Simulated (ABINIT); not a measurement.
# HfS2 (P-3m1) in ABINIT: further runs

Aim: see how the results for HfS2 move with the level of theory and the settings. Levels: AM05, revPBE, OLYP, LDA-VWN, BLYP. Tasks: band structure.

Everything below comes from runs of ABINIT 10.8.3 (patched build). Logs are shortened: lines on timing, memory, paths and dates and some standing lists are left out, and cuts for length are marked. The log counts tension as positive stress, the text compression.

**Measured values to compare with.**

“Stress-Tuned Optical Transitions in Layered 1T-MX2 (M= Hf, Zr, Sn; X= S, Se) Crystals”, 2022, arxiv:2210.12074 quotes, for a bulk crystal of HfS2: band gap 1.96 eV (indirect).

“Stress-Tuned Optical Transitions in Layered 1T-MX2 (M=Hf, Zr, Sn; X=S, Se) Crystals”, 2022, pmc:9565717 quotes, for a bulk crystal of HfS2: band gap 1.96 eV (indirect).

How close the calculation comes is told below.

## Step 1: The structure

The structure is trigonal, space group P-3m1 (No. 164). The conventional cell has a = 3.640 Å, b = 3.640 Å, c = 6.056 Å, α = 90.00°, β = 90.00°, γ = 120.00°. Around Hf (site symmetry -3m) lie 6 S at 2.54 Å. Around S (site symmetry 3m) lie 3 Hf at 2.54 Å.

The cell is a database's computed one.

## Step 2: Band structure, AM05

run.abi

```
# Datasets: ground state, then fixed potential
ndtset 2

# Pseudopotentials
pp_dirpath "./"
pseudos "Hf.GGA_PBE-JTH.xml, S.GGA_PBE-JTH.xml"

# Structure
acell 3.63966418 3.63966418 6.05556247 Angstrom
rprim
     1.0000000000     0.0000000000     0.0000000000
    -0.5000000000     0.8660254038     0.0000000000
     0.0000000000     0.0000000000     1.0000000000
ntypat 2
znucl 72 16
natom 3
typat 1 2 2
xred
     0.0000000000     0.0000000000     0.0000000000
     0.3333333333     0.6666666667     0.2360479500
     0.6666666667     0.3333333333     0.7639520500

# Plane-wave basis
ecut 20.0
pawecutdg 40.0

# Exchange and correlation
ixc -120135

# Bands and occupations
occopt 3
tsmear 0.05 eV

# SCF cycle
nstep 100

# Output
iomode 3
prtwf 0
prteig 0
prtebands 0
enunit 1
prtden1 1
prtvha1 1
prtvclmb1 1
prtpot1 1

# Dataset 1
kptopt1 1
ngkpt1 8 8 5
nshiftk1 1
shiftk1 0.0 0.0 0.0
nband1 16
tolvrs1 1.0e-9

# Dataset 2: bands along G-M-K-G-A-L-H-A
iscf2 -2
getden2 1
nband2 20
nbdbuf2 2
tolwfr2 1.0e-12
kptopt2 -7
ndivsm2 5
prteig2 1
prtvol2 -3
kptbounds2
     0.0000000000     0.0000000000     0.0000000000
     0.5000000000     0.0000000000     0.0000000000
     0.3333333333     0.3333333333     0.0000000000
     0.0000000000     0.0000000000     0.0000000000
     0.0000000000     0.0000000000     0.5000000000
     0.5000000000     0.0000000000     0.5000000000
     0.3333333333     0.3333333333     0.5000000000
     0.0000000000     0.0000000000     0.5000000000
```

Potentials or basis: JTH PAW PBE v2.0.

Command:

```sh
$ abinit run.abi > log 2>&1
```

run.abo:

```text
.Version 10.8.3 of ABINIT
 DATASET    1 : space group P-3 m 1 (#164); Bravais hP (primitive hexag.)
================================================================================
 Values of the parameters that define the memory need for DATASET  1.
     intxc =       0    ionmov =       0      iscf =      17    lmnmax =      18
     lnmax =       6     mgfft =      48  mpssoang =       3    mqgrid =    3258
     natom =       3  nloc_mem =       2    nspden =       1   nspinor =       1
    nsppol =       1      nsym =      12    n1xccc =       1    ntypat =       2
    occopt =       3   xclevel =       2
       mpw =        2020          nfft =       43200          nkpt =          40
 PAW method is used; the additional fine FFT grid is defined by:
   mgfftf=        72    nfftf =    115200
================================================================================
================================================================================

 DATASET    2 : space group P-3 m 1 (#164); Bravais hP (primitive hexag.)
================================================================================
 Values of the parameters that define the memory need for DATASET  2.
     intxc =       0    ionmov =       0      iscf =      -2    lmnmax =      18
     lnmax =       6     mgfft =      48  mpssoang =       3    mqgrid =    3258
     natom =       3  nloc_mem =       2    nspden =       1   nspinor =       1
    nsppol =       1      nsym =      12    n1xccc =       1    ntypat =       2
    occopt =       3   xclevel =       2
       mpw =        2018          nfft =       43200          nkpt =          60
 PAW method is used; the additional fine FFT grid is defined by:
   mgfftf=        72    nfftf =    115200
================================================================================
================================================================================

--------------------------------------------------------------------------------
------------- Echo of variables that govern the present computation ------------
--------------------------------------------------------------------------------
 -outvars: echo values of preprocessed input variables --------
            acell      6.8779684905E+00  6.8779684905E+00  1.1443354607E+01 Bohr
              amu      1.78490000E+02  3.20660000E+01
             ecut      2.00000000E+01 Hartree
           enunit           1
           getden1          0
           getden2          1
             iscf1         17
             iscf2         -2
              ixc     -120135
           jdtset        1    2
           kptopt1          1
           kptopt2         -7
         kptrlatt        8    0    0      0    8    0      0    0    5
          kptrlen1     5.50237479E+01
          kptrlen2     3.00000000E+01
            natom           3
            nband1         16
            nband2         20
           nbdbuf1          0
           nbdbuf2          2
           ndtset           2
           ndivsm1          0
           ndivsm2          5
            ngfft          30      30      48
          ngfftdg          40      40      72
             nkpt1         40
             nkpt2         60
            nstep         100
             nsym          12
           ntypat           2
           occopt           3
        pawecutdg      4.00000000E+01 Hartree
         pawxcdev           0
        prtebands           0
           prteig1          0
           prteig2          1
           prtpot1          1
           prtpot2          0
         prtvclmb1          1
         prtvclmb2          0
           prtvha1          1
           prtvha2          0
           prtvol1          0
           prtvol2         -3
            prtwf           0
            rprim      1.0000000000E+00  0.0000000000E+00  0.0000000000E+00
                      -5.0000000000E-01  8.6602540380E-01  0.0000000000E+00
                       0.0000000000E+00  0.0000000000E+00  1.0000000000E+00
[... 262 lines left out ...]
 Non-SCF case, kpt    1 (  0.00000  0.00000  0.00000), residuals and eigenvalues=
  5.33E-13  5.84E-13  7.68E-13  6.37E-13  3.73E-13  3.73E-13  8.66E-13  4.54E-13
  4.80E-13  7.83E-13  5.11E-13  7.23E-13  9.14E-13  9.94E-13  8.38E-13  6.67E-13
  4.03E-13  5.74E-13  9.60E-13  3.17E-08
 -2.2377E+00 -1.0851E+00 -1.0807E+00 -1.0807E+00 -4.3482E-01 -3.7327E-01
 -1.2615E-01 -5.9455E-02 -5.9455E-02  3.9449E-02  4.0516E-02  4.0516E-02
  1.1437E-01  1.1437E-01  1.3922E-01  2.4294E-01  2.4609E-01  2.4609E-01
  2.5476E-01  3.9245E-01
 Non-SCF case, kpt    2 (  0.05000  0.00000  0.00000), residuals and eigenvalues=
  5.36E-13  4.33E-13  8.81E-13  4.46E-13  9.77E-13  4.04E-13  2.89E-13  9.63E-13
  8.58E-13  3.92E-13  6.55E-13  8.79E-13  8.34E-13  6.75E-13  8.77E-13  9.24E-13
[... 455 lines left out ...]
  6.95E-13  7.95E-13  5.84E-13  3.68E-13  9.57E-13  8.53E-13  5.61E-13  7.75E-13
  9.60E-13  5.47E-13  9.85E-10  2.20E-04
 -2.2377E+00 -1.0850E+00 -1.0809E+00 -1.0807E+00 -4.2776E-01 -3.8348E-01
 -9.2225E-02 -6.3098E-02 -5.7871E-02 -1.1950E-02  2.9371E-02  3.3955E-02
  1.1485E-01  1.1678E-01  1.5181E-01  2.4715E-01  2.5639E-01  2.7767E-01
  3.1335E-01  3.7948E-01
 Non-SCF case, kpt   60 (  0.00000  0.00000  0.50000), residuals and eigenvalues=
  5.91E-13  3.56E-13  2.96E-13  4.95E-13  4.34E-13  5.95E-13  3.77E-13  4.39E-13
  3.65E-13  6.77E-13  7.21E-13  2.35E-13  1.72E-13  7.95E-13  5.21E-13  3.88E-13
  7.65E-13  3.18E-13  6.77E-10  3.56E-05
 -2.2377E+00 -1.0851E+00 -1.0807E+00 -1.0807E+00 -4.2896E-01 -3.8346E-01
 -9.3310E-02 -5.8503E-02 -5.8503E-02 -1.6977E-02  3.7228E-02  3.7228E-02
  1.1328E-01  1.1328E-01  1.4842E-01  2.5770E-01  2.5770E-01  2.6618E-01
  3.1116E-01  3.7575E-01

--- !ResultsGS
iteration_state: {dtset: 2, }
comment   : Summary of ground state results
lattice_vectors:
- [  6.8779685,   0.0000000,   0.0000000, ]
- [ -3.4389842,   5.9564954,   0.0000000, ]
- [  0.0000000,   0.0000000,  11.4433546, ]
lattice_lengths: [   6.87797,    6.87797,   11.44335, ]
lattice_angles: [ 90.000,  90.000, 120.000, ] # degrees, (23, 13, 12)
lattice_volume:   4.6881808E+02
convergence: {deltae:  0.000E+00, res2:  0.000E+00, residm:  1.000E-12, diffor:  0.000E+00, }
etotal    :  -7.08336854E+01
entropy   :   0.00000000E+00
fermie    :   6.28261642E-02
cartesian_stress_tensor: null
pressure_GPa: null
xred      :
- [  0.0000E+00,   0.0000E+00,   0.0000E+00, Hf]
- [  3.3333E-01,   6.6667E-01,   2.3605E-01,  S]
- [  6.6667E-01,   3.3333E-01,   7.6395E-01,  S]
cartesian_forces: null
force_length_stats: {min: null, max: null, mean: null, }
...

 Integrated electronic density in atomic spheres:
 ------------------------------------------------
 Atom  Sphere_radius  Integrated_density
    1        2.41119          9.41606085
    2        1.90380          3.59655222
    3        1.90380          3.59655222

================================================================================

 ----iterations are completed or convergence reached----

 Mean square residual over all n,k,spin=   59.338E-14; max=  99.996E-14
 reduced coordinates (array xred) for    3 atoms
       0.000000000000      0.000000000000      0.000000000000
       0.333333333333      0.666666666667      0.236047950000
       0.666666666667      0.333333333333      0.763952050000

 cartesian coordinates (angstrom) at end:
    1      0.00000000000000     0.00000000000000     0.00000000000000
    2     -0.00000000000000     2.10136109412060     1.42940310714044
    3      1.81983209000000     1.05068054706030     4.62615936285956
 length scales=  6.877968490477  6.877968490477 11.443354606626 bohr
              =  3.639664180000  3.639664180000  6.055562470000 angstroms
 Eigenvalues (   eV  ) for nkpt=  60  k points:
 kpt#   1, nband= 20, wtk=  1.00000, kpt=  0.0000  0.0000  0.0000 (reduced coord)
 -60.89222  -29.52603  -29.40743  -29.40743  -11.83205  -10.15712   -3.43266   -1.61785
  -1.61785    1.07345    1.10250    1.10250    3.11223    3.11223    3.78845    6.61084
   6.69632    6.69632    6.93238   10.67919
 kpt#   2, nband= 20, wtk=  1.00000, kpt=  0.0500  0.0000  0.0000 (reduced coord)
 -60.89207  -29.52514  -29.41224  -29.40851  -11.80237  -10.16186   -3.39742   -1.65931
  -1.60142    0.89093    1.01980    1.09597    3.14322    3.21123    3.83380    6.44972
   6.68337    6.74053    7.29154   10.62907
 kpt#   3, nband= 20, wtk=  1.00000, kpt=  0.1000  0.0000  0.0000 (reduced coord)
 -60.89162  -29.52248  -29.42611  -29.41163  -11.71515  -10.17557   -3.29364   -1.76552
  -1.55474    0.38086    0.81779    1.13281    3.14254    3.45906    3.97538    6.24164
   6.65992    7.09940    7.83931   10.50718
 kpt#   4, nband= 20, wtk=  1.00000, kpt=  0.1500  0.0000  0.0000 (reduced coord)
 -60.89093  -29.51835  -29.44757  -29.41645  -11.57599  -10.19667   -3.12844   -1.89722
  -1.48581   -0.25059    0.57348    1.11717    3.05899    3.77007    4.17736    6.18840
   6.66077    7.61542    8.42478   10.41040
 kpt#   5, nband= 20, wtk=  1.00000, kpt=  0.2000  0.0000  0.0000 (reduced coord)
[... 209 lines left out ...]
  -1.47977   -0.21517    0.21231    0.36286    3.37826    3.41756    4.72766    6.12640
   6.67815    8.64627    8.94408   10.19634
 kpt#  58, nband= 20, wtk=  1.00000, kpt=  0.0606  0.0606  0.5000 (reduced coord)
 -60.89156  -29.52219  -29.42774  -29.41221  -11.54515  -10.43650   -2.42666   -1.96847
  -1.52970   -0.04726    0.31680    0.68514    3.23776    3.32423    4.39143    6.37188
   6.86407    8.04804    8.70254   10.41721
 kpt#  59, nband= 20, wtk=  1.00000, kpt=  0.0303  0.0303  0.5000 (reduced coord)
 -60.89205  -29.52510  -29.41270  -29.40861  -11.64008  -10.43499   -2.50957   -1.71698
  -1.57476   -0.32516    0.79923    0.92396    3.12523    3.17777    4.13107    6.72524
   6.97685    7.55589    8.52681   10.32610
 kpt#  60, nband= 20, wtk=  1.00000, kpt=  0.0000  0.0000  0.5000 (reduced coord)
 -60.89222  -29.52609  -29.40741  -29.40741  -11.67252  -10.43443   -2.53908   -1.59194
  -1.59194   -0.46197    1.01302    1.01302    3.08250    3.08250    4.03882    7.01250
   7.01250    7.24325    8.46705   10.22456

== END DATASET(S) ==============================================================
================================================================================

 -outvars: echo values of variables after computation  --------
            acell      6.8779684905E+00  6.8779684905E+00  1.1443354607E+01 Bohr
           etotal1    -7.0833685406E+01
            fcart1    -5.2198459994E-29 -7.5341987320E-28 -0.0000000000E+00
                       1.0439691999E-28  4.2191512899E-28 -2.5030098339E-03
                      -5.2198459994E-29  3.3150474421E-28  2.5030098339E-03
            rprim      1.0000000000E+00  0.0000000000E+00  0.0000000000E+00
                      -5.0000000000E-01  8.6602540380E-01  0.0000000000E+00
                       0.0000000000E+00  0.0000000000E+00  1.0000000000E+00
           strten1     7.2809155390E-05  7.2809154998E-05  3.7064389583E-06
                       0.0000000000E+00  0.0000000000E+00  0.0000000000E+00
           xangst      0.0000000000E+00  0.0000000000E+00  0.0000000000E+00
                      -5.4933234290E-17  2.1013610941E+00  1.4294031071E+00
                       1.8198320900E+00  1.0506805471E+00  4.6261593629E+00
             xred      0.0000000000E+00  0.0000000000E+00  0.0000000000E+00
                       3.3333333333E-01  6.6666666667E-01  2.3604795000E-01
                       6.6666666667E-01  3.3333333333E-01  7.6395205000E-01
 Calculation completed.
```

It took 1.9 min on 1 thread of Arm Neoverse V1, shared host; peak memory 0.16 GiB.

What came out:

```yaml
Free_energy: -1927.4828 eV
Pressure: -1.5 GPa
Largest_force: 0.129 eV/Å
Band_gap_on_the_k_mesh: 1.15 eV, indirect (least direct gap 1.86 eV)
Band_gap_along_the_path: 1.13 eV, indirect (least direct gap 1.93 eV)
Valence_electrons_inside_the_program's_atomic_spheres: Hf 9.42; S 3.60
```

Forces in eV/Å, atoms in the order of the input:
```
Hf   0.000  0.000  0.000
S    0.000  0.000 -0.129
S    0.000  0.000  0.129
```

Stress tensor (GPa, compression positive):
```
-2.14  0.00  0.00
 0.00 -2.14  0.00
 0.00  0.00 -0.11
```

Levels at the corners of the path, in eV from the valence-band top:
| point | band 10 | band 11 | band 12 | band 13 | band 14 | band 15 |
| --- | --- | --- | --- | --- | --- | --- |
| Γ | -0.06 | -0.03 | -0.03 | 1.98 | 1.98 | 2.65 |
| M | -2.40 | -1.75 | -1.24 | 1.27 | 4.03 | 4.03 |
| K | -2.04 | -2.04 | -1.63 | 2.57 | 3.71 | 3.71 |
| Γ | -0.06 | -0.03 | -0.03 | 1.98 | 1.98 | 2.65 |
| A | -1.60 | -0.12 | -0.12 | 1.95 | 1.95 | 2.90 |
| L | -2.28 | -1.06 | -0.91 | 1.13 | 4.02 | 4.07 |
| H | -2.03 | -1.76 | -1.76 | 2.73 | 3.41 | 3.41 |
| A | -1.60 | -0.12 | -0.12 | 1.95 | 1.95 | 2.90 |

Caveat: the PAW data sets were made with another functional, which shifts forces and pressure a little; spin-orbit coupling is left out, which moves the levels of the heavy elements; this functional lacks dispersion, which binds the layers, so the pressure and a relaxed spacing across them are unreliable.

## Step 3: Band structure, revPBE

run.abi

```
ndtset 2

pp_dirpath "./"
pseudos "Hf.GGA_PBE-JTH.xml, S.GGA_PBE-JTH.xml"

acell 3*1.0
rprim
     6.8779684858     0.0000000000     0.0000000000
    -3.4389842429     5.9564954351     0.0000000000
     0.0000000000     0.0000000000    11.4433545989
ntypat 2
znucl 72 16
natom 3
typat 1 2 2
xred
     0.0000000000     0.0000000000     0.0000000000
     0.3333333333     0.6666666667     0.2360479500
     0.6666666667     0.3333333333     0.7639520500

ecut 544.227725 eV
pawecutdg 40.0

ixc 14

occopt 3
tsmear 0.00183747

nstep 100

iomode 3
prtwf 0
prteig 0
prtebands 0
prtden1 1

kptopt1 1
ngkpt1 8 8 5
nshiftk1 1
shiftk1 0.0 0.0 0.0
nband1 16
tolvrs1 1.0e-9

iscf2 -2
getden2 1
nband2 20
nbdbuf2 2
tolwfr2 1.0e-12
kptopt2 -7
ndivsm2 6
prteig2 1
prtvol2 -3
kptbounds2
     0.0000000000     0.0000000000     0.0000000000
     0.5000000000     0.0000000000     0.0000000000
     0.3333333333     0.3333333333     0.0000000000
     0.0000000000     0.0000000000     0.0000000000
     0.0000000000     0.0000000000     0.5000000000
     0.5000000000     0.0000000000     0.5000000000
     0.3333333333     0.3333333333     0.5000000000
     0.0000000000     0.0000000000     0.5000000000
```

Potentials or basis: JTH PAW PBE v2.0.

Command:

```sh
$ abinit run.abi > log 2>&1
```

Run time: 1.9 min. Hardware: 1 thread of Arm Neoverse V1, shared host; peak memory 0.15 GiB.

It converged, with:

```yaml
Free_energy: -1925.0637 eV
Pressure: 3.2 GPa
Largest_force: 0.233 eV/Å
Band_gap_on_the_k_mesh: 1.27 eV, indirect (least direct gap 1.99 eV)
Band_gap_along_the_path: 1.25 eV, indirect (least direct gap 2.05 eV)
Valence_electrons_inside_the_program's_atomic_spheres: Hf 9.39; S 3.62
```

Forces in eV/Å, atoms in the order of the input:
```
Hf   0.000  0.000  0.000
S    0.000  0.000  0.233
S    0.000  0.000 -0.233
```

Stress tensor (GPa, compression positive):
```
2.92 0.00 0.00
0.00 2.92 0.00
0.00 0.00 3.76
```

Levels at the corners of the path, in eV from the valence-band top:
```csv
point,band 8,band 9,band 10,band 11,band 12,band 13,band 14,band 15,band 16,band 17
Γ,-2.72,-2.72,-0.06,-0.04,-0.04,2.10,2.10,2.78,5.61,5.61
M,-2.82,-2.41,-2.35,-1.72,-1.23,1.39,4.15,4.16,6.48,6.50
K,-3.41,-3.41,-2.00,-2.00,-1.60,2.71,3.81,3.81,5.81,5.81
Γ,-2.72,-2.72,-0.06,-0.04,-0.04,2.10,2.10,2.78,5.61,5.61
A,-2.70,-2.70,-1.54,-0.13,-0.13,2.07,2.07,3.03,5.92,5.92
L,-3.27,-2.52,-2.24,-1.05,-0.90,1.25,4.13,4.19,5.97,6.08
H,-3.55,-3.55,-1.99,-1.74,-1.74,2.86,3.53,3.53,6.29,6.29
A,-2.70,-2.70,-1.54,-0.13,-0.13,2.07,2.07,3.03,5.92,5.92
```

Caveat: the PAW data sets were made with another functional, which shifts forces and pressure a little; spin-orbit coupling is left out, which moves the levels of the heavy elements; this functional lacks dispersion, which binds the layers, so the pressure and a relaxed spacing across them are unreliable.

(Continued in part 2 of 3.)
